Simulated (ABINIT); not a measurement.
# GaAs (F-43m) in ABINIT: a series of runs, part 2 of 2

ABINIT 10.8.3 (patched build). Earlier steps stand in the parts before.

**5. Equation of state, HCTH407**

Input file run.abi:

```
# Datasets: one volume each
ndtset 7
getwfk -1
scalecart1 3*0.9795861087
scalecart2 3*0.9864848297
scalecart3 3*0.9932883884
scalecart4 3*1.0000000000
scalecart5 3*1.0066227096
scalecart6 3*1.0131594038
scalecart7 3*1.0196128224

# Pseudopotentials
pp_dirpath "./"
pseudos "As.GGA_PBE-JTH.xml, Ga.GGA_PBE-JTH.xml"

# Structure
acell 3*1.0
rprim
     0.0000000000     5.3419722954     5.3419722954
     5.3419722954     0.0000000000     5.3419722954
     5.3419722954     5.3419722954     0.0000000000
ntypat 2
znucl 33 31
natom 2
typat 1 2
xred
     0.7500000000     0.7500000000     0.7500000000
     0.0000000000     0.0000000000     0.0000000000

# Plane-wave basis
ecut 462.593566 eV
pawecutdg 34.0

# k points
kptopt 1
ngkpt 8 8 8
nshiftk 1
shiftk 0.0 0.0 0.0

# Exchange and correlation
ixc 27

# Bands and occupations
nband 18
occopt 3
tsmear 0.05 eV

# SCF cycle
nstep 100
tolvrs 1.0e-9

# Output
iomode 3
prtwf 1
prtden 0
prteig 0
prtebands 0
```

Potentials or basis: JTH PAW PBE v2.0.

Run with:

```
abinit run.abi > log 2>&1
```

run.abo:

```text
.Version 10.8.3 of ABINIT
 DATASET    1 : space group F-4 3 m (#216); Bravais cF (face-center cubic)
================================================================================
 Values of the parameters that define the memory need for DATASET  1.
     intxc =       0    ionmov =       0      iscf =       7    lmnmax =      18
     lnmax =       6     mgfft =      30  mpssoang =       3    mqgrid =    3001
     natom =       2  nloc_mem =       2    nspden =       1   nspinor =       1
    nsppol =       1      nsym =      24    n1xccc =       1    ntypat =       2
    occopt =       3   xclevel =       2
       mpw =         982          nfft =       27000          nkpt =          29
 PAW method is used; the additional fine FFT grid is defined by:
   mgfftf=        40    nfftf =     64000
================================================================================
================================================================================
[... 71 lines left out ...]
 DATASET    7 : space group F-4 3 m (#216); Bravais cF (face-center cubic)
================================================================================
 Values of the parameters that define the memory need for DATASET  7.
     intxc =       0    ionmov =       0      iscf =       7    lmnmax =      18
     lnmax =       6     mgfft =      30  mpssoang =       3    mqgrid =    3001
     natom =       2  nloc_mem =       2    nspden =       1   nspinor =       1
    nsppol =       1      nsym =      24    n1xccc =       1    ntypat =       2
    occopt =       3   xclevel =       2
       mpw =        1101          nfft =       27000          nkpt =          29
 PAW method is used; the additional fine FFT grid is defined by:
[... 1478 lines left out ...]
            acell      1.0000000000E+00  1.0000000000E+00  1.0000000000E+00 Bohr
           etotal1    -1.9455874454E+02
           etotal2    -1.9456056558E+02
           etotal3    -1.9456200332E+02
           etotal4    -1.9456309521E+02
           etotal5    -1.9456387750E+02
           etotal6    -1.9456436333E+02
           etotal7    -1.9456462015E+02
            fcart1     4.1164692284E-28 -1.8009552874E-28 -0.0000000000E+00
                      -4.1164692284E-28  1.8009552874E-28 -0.0000000000E+00
            fcart2     1.5326701954E-46  5.6510005195E-30 -1.5326701954E-46
                      -1.5326701954E-46 -5.6510005195E-30  1.5326701954E-46
            fcart3    -1.0149207723E-28  2.8169710239E-45  1.0149207723E-28
                       1.0149207723E-28 -2.8169710239E-45 -1.0149207723E-28
            fcart4     1.0081090183E-28 -3.5859737295E-29 -1.0079495834E-46
                      -1.0081090183E-28  3.5859737295E-29  1.0079495834E-46
            fcart5    -2.4907938917E-28 -4.8784083168E-29  1.5151122284E-28
                       2.4907938917E-28  4.8784083168E-29 -1.5151122284E-28
[... 38 lines left out ...]
                       0.0000000000E+00  0.0000000000E+00  0.0000000000E+00
           xangst1     4.1537144843E+00  4.1537144843E+00  4.1537144843E+00
                       0.0000000000E+00  0.0000000000E+00  0.0000000000E+00
           xangst2     4.1829669584E+00  4.1829669584E+00  4.1829669584E+00
                       0.0000000000E+00  0.0000000000E+00  0.0000000000E+00
           xangst3     4.2118159183E+00  4.2118159183E+00  4.2118159183E+00
                       0.0000000000E+00  0.0000000000E+00  0.0000000000E+00
           xangst4     4.2402749971E+00  4.2402749971E+00  4.2402749971E+00
                       0.0000000000E+00  0.0000000000E+00  0.0000000000E+00
           xangst5     4.2683571071E+00  4.2683571071E+00  4.2683571071E+00
                       0.0000000000E+00  0.0000000000E+00  0.0000000000E+00
           xangst6     4.2960744880E+00  4.2960744880E+00  4.2960744880E+00
                       0.0000000000E+00  0.0000000000E+00  0.0000000000E+00
           xangst7     4.3234387576E+00  4.3234387576E+00  4.3234387576E+00
                       0.0000000000E+00  0.0000000000E+00  0.0000000000E+00
             xred      7.5000000000E-01  7.5000000000E-01  7.5000000000E-01
                       0.0000000000E+00  0.0000000000E+00  0.0000000000E+00
 Calculation completed.
```

Hardware: 1 thread of Arm Neoverse V1, shared host.

What came out:

```
Equilibrium volume : 24.21 Å³/atom (rough: see the caveat)
Bulk modulus       : 55 GPa (rough)
```

Energy against volume, from the lowest point:
```csv
volume (Å³/atom),energy (meV/atom)
21.234,79.94
21.686,55.17
22.138,35.60
22.590,20.75
23.041,10.10
23.493,3.49
23.945,0.00
```

Caveat: pressures at fixed basis lie under the slope of the energies; the minimum lies near or beyond the end of the volumes run; the PAW data sets were made with another functional, which shifts forces and pressure a little.

**6. Band structure, PBEsol**

Input file run.abi:

```
# Datasets: ground state, then fixed potential
ndtset 2

# Pseudopotentials
pp_dirpath "./"
pseudos "As.GGA_PBE-JTH.xml, Ga.GGA_PBE-JTH.xml"

# Structure
acell 7.55468967 7.55468967 7.55468967
rprim
     0.0000000000     0.7071067812     0.7071067812
     0.7071067812     0.0000000000     0.7071067812
     0.7071067812     0.7071067812     0.0000000000
ntypat 2
znucl 33 31
natom 2
typat 1 2
xcart
     8.0129584431     8.0129584431     8.0129584431
     0.0000000000     0.0000000000     0.0000000000

# Plane-wave basis
ecut 462.593566 eV
pawecutdg 34.0

# Exchange and correlation
ixc -116133

# Bands and occupations
occopt 3
tsmear 0.05 eV

# SCF cycle
nstep 100

# Output
iomode 3
prtwf 0
prteig 0
prtebands 0
prtden1 1

# Dataset 1
kptopt1 1
ngkpt1 8 8 8
nshiftk1 1
shiftk1 0.0 0.0 0.0
nband1 18
tolvrs1 1.0e-9

# Dataset 2: bands along G-X-W-K-G-L-U-W-L-K
iscf2 -2
getden2 1
nband2 22
nbdbuf2 2
tolwfr2 1.0e-12
kptopt2 -9
ndivsm2 6
prteig2 1
prtvol2 -3
kptbounds2
     0.0000000000     0.0000000000     0.0000000000
     0.5000000000     0.0000000000     0.5000000000
     0.5000000000     0.2500000000     0.7500000000
     0.3750000000     0.3750000000     0.7500000000
     0.0000000000     0.0000000000     0.0000000000
     0.5000000000     0.5000000000     0.5000000000
     0.6250000000     0.2500000000     0.6250000000
     0.5000000000     0.2500000000     0.7500000000
     0.5000000000     0.5000000000     0.5000000000
     0.3750000000     0.3750000000     0.7500000000
```

Potentials or basis: JTH PAW PBE v2.0.

Run with:

```
abinit run.abi > log 2>&1
```

Hardware: 1 thread of Arm Neoverse V1, shared host.

The run converged. Its results:

```yaml
Free_energy: -5249.8109 eV
Pressure: 0.2 GPa
Band_gap_on_the_k_mesh: 0.44 eV, direct
Band_gap_along_the_path: 0.44 eV, direct
Valence_electrons_inside_the_program's_atomic_spheres: As 12.72; Ga 11.08
```

Levels at the corners of the path, in eV from the valence-band top:
| point | band 12 | band 13 | band 14 | band 15 | band 16 | band 17 |
| --- | --- | --- | --- | --- | --- | --- |
| Γ | 0.00 | 0.00 | 0.00 | 0.44 | 3.70 | 3.70 |
| X | -6.84 | -2.69 | -2.69 | 1.35 | 1.58 | 10.13 |
| W | -6.65 | -3.57 | -3.38 | 4.59 | 4.63 | 5.34 |
| K | -6.65 | -3.90 | -2.27 | 1.87 | 4.57 | 7.88 |
| Γ | 0.00 | 0.00 | 0.00 | 0.44 | 3.70 | 3.70 |
| L | -6.67 | -1.15 | -1.15 | 0.93 | 4.59 | 4.59 |
| U | -6.65 | -3.90 | -2.27 | 1.87 | 4.57 | 7.88 |
| W | -6.65 | -3.57 | -3.38 | 4.59 | 4.63 | 5.34 |
| L | -6.67 | -1.15 | -1.15 | 0.93 | 4.59 | 4.59 |
| K | -6.65 | -3.90 | -2.27 | 1.87 | 4.57 | 7.88 |

Caveat: the PAW data sets were made with another functional, which shifts forces and pressure a little.

**7. Overview**

| task | level | potentials or basis | cutoff (eV) | fine-grid cutoff | gap on the mesh (eV) | pressure (GPa) |
| --- | --- | --- | --- | --- | --- | --- |
| equation of state | revPBE+D3 | JTH PAW PBE v2.0 | 463 | 925.187 eV | - | - |
| band structure | LDA | JTH PAW LDA v2.0 | 463 | 925.187 eV | 0.28 | -2.0 |
| band structure | PBE | SG15 NC PBE v1.2 | 1143 | - | 0.51 | - |
| equation of state | HCTH407 | JTH PAW PBE v2.0 | 463 | 925.187 eV | - | - |
| band structure | PBEsol | JTH PAW PBE v2.0 | 463 | 925.187 eV | 0.44 | 0.2 |

Alike in all rows: no spin polarisation; cell as given; k mesh 8 × 8 × 8; smearing fermi-dirac 0.05 eV.

Caveats: the PAW data sets were made with another functional, which shifts forces and pressure a little (some runs); pressures at fixed basis lie under the slope of the energies (some runs); the minimum lies near or beyond the end of the volumes run (some runs).

Absolute energies hang on the potentials; compare differences alone.

**8. How close it comes**

Step 3. Against the measured gap of GaAs, 1.412 eV (direct; 300 K; “Evidence of valence band perturbations in GaAsN/GaAs(001): A combined variable-angle spectroscopic ellipsometry and modulated photoreflectance investigation”, 2008, arxiv:0805.2212), the calculated 0.28 eV is off by -1.13 eV. So large a miss can be the level of theory's own, or it may mean another phase, state or a wrong row. 3 values of this kind are on record (1.412 to 1.51 eV); this one was drawn at random among those near their median, those with a stated uncertainty first. Spin-orbit coupling on As, Ga is left out. The value is that of LDA, without temperature or zero-point motion. Semilocal functionals fall short of measured gaps as a rule.

Step 4. Against the measured gap of GaAs, 1.412 eV (direct; 300 K; “Evidence of valence band perturbations in GaAsN/GaAs(001): A combined variable-angle spectroscopic ellipsometry and modulated photoreflectance investigation”, 2008, arxiv:0805.2212), the calculated 0.51 eV is off by -0.90 eV. 3 values of this kind are on record (1.412 to 1.51 eV); this one was drawn at random among those near their median, those with a stated uncertainty first. Spin-orbit coupling on As, Ga is left out. The value is that of PBE on a finite k mesh, which can miss the band edges, without temperature or zero-point motion. Semilocal functionals fall short of measured gaps as a rule.

Step 6. A measured gap of GaAs is 1.412 eV (direct; 300 K; “Evidence of valence band perturbations in GaAsN/GaAs(001): A combined variable-angle spectroscopic ellipsometry and modulated photoreflectance investigation”, 2008, arxiv:0805.2212); the calculated 0.44 eV misses it by -0.97 eV. 3 values of this kind are on record (1.412 to 1.51 eV); this one was drawn at random among those near their median, those with a stated uncertainty first. Spin-orbit coupling on As, Ga is left out. The value is that of PBEsol, without temperature or zero-point motion. Semilocal functionals fall short of measured gaps as a rule.
